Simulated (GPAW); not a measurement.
Crystal: HgS.

```
Hg S
1.0
     0.00000    2.79076    2.79076
     2.79076    0.00000    2.79076
     2.79076    2.79076    0.00000
Hg S
1 1
Cartesian
  0.0000 0.0000 0.0000
  2.7908 2.7908 2.7908
```

Measurements of this composition are mostly on another form, of space group No. 152.

| Property | Result |
| --- | --- |
| Program | GPAW 26.7.0 |
| Task | relaxation of cell and atoms |
| Functional | revPBE |
| Potentials or basis | the program's PAW data sets (release 1.2.1) made for this functional |
| Cutoff | 600 eV |
| Basis | pw |
| k mesh | 8 × 8 × 8 |
| Occupations | fermi-dirac, width 0.05 eV |
| Spin | no spin polarisation |

At the start: pressure 1.6 GPa; volume 21.74 Å³/atom.

Question: Where does the relaxation end?

Answer: Over 3 steps the energy falls by 2.7 meV/atom and the volume is 22.26 Å³/atom (+2.4 %); space group Fm-3m (No. 225, to 0.05 Å).

Step by step:
```tsv
step	energy change (eV)	largest force (eV/Å)	pressure (GPa)	volume (Å³)
1	0.0000	0.0000	1.57	43.47
2	-0.0018	0.0000	1.26	43.67
3	-0.0054	0.0000	0.05	44.52
```

Final structure:
```
CELL_PARAMETERS angstrom
0.00000 2.81302 2.81302
2.81302 0.00000 2.81302
2.81302 2.81302 0.00000
ATOMIC_POSITIONS crystal
Hg 0.00000 0.00000 0.00000
S 0.50000 0.50000 0.50000
```

Caveat: the real-space grid changes only in steps as the cell moves.

Cost: the revPBE cell relaxation behind this (2 atoms in its input) needed 77 s on one thread of Arm Neoverse N1. The host was shared, so the time is rough.
